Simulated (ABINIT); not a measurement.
## ZrO2 in ABINIT: the effect of exchange share

The system is ZrO2.

```
Zr O
1.0
     0.00000    2.54507    2.54507
     2.54507    0.00000    2.54507
     2.54507    2.54507    0.00000
Zr O
1 2
Direct
  0.00000 0.00000 0.00000
  0.75000 0.75000 0.75000
  0.25000 0.25000 0.25000
```

Measurements of this composition are mostly on another form, of space group No. 14.

Alike in all runs:

```yaml
Program: ABINIT 10.8.3 (patched build)
Task: single point
Functional: PBE0
Potentials_or_basis: SPMS NC PBE v1.0
Cutoff: 952 eV
k_mesh: 3 × 3 × 3
Occupations: fermi-dirac, width 0.05 eV
Spin: no spin polarisation
Share_of_exact_exchange: 0.5
Most_SCF_steps: 60
```

**Question.** One run gave: gap on the mesh 8.92 eV. Which exchange share did it use?
A. 0.25
B. 0.15
C. 0.35
D. 0.5
E. 0.05

**Answer.** D.

| exchange share | gap on the mesh (eV) |
| --- | --- |
| 0.25 | 6.33 |
| 0.05 | 4.36 |
| 0.15 | 5.33 |
| 0.35 | 7.35 |
| 0.5 | 8.92 |

Caveats: all runs use coarse meshes; exact exchange is summed on a coarse mesh, which widens gaps by tenths of an eV.

Runs at the PBE level aren't shown here.

Run times: 5 timed runs behind this (PBE0 single point; inputs of 3 atoms) took 3.2 to 8.4 min of wall time each (median 5.1 min), on 4 MPI ranks of Arm Neoverse V1. Launch command: `mpirun --bind-to none -np 4 abinit run.abi > log 2>&1`. The hosts were shared with other jobs.
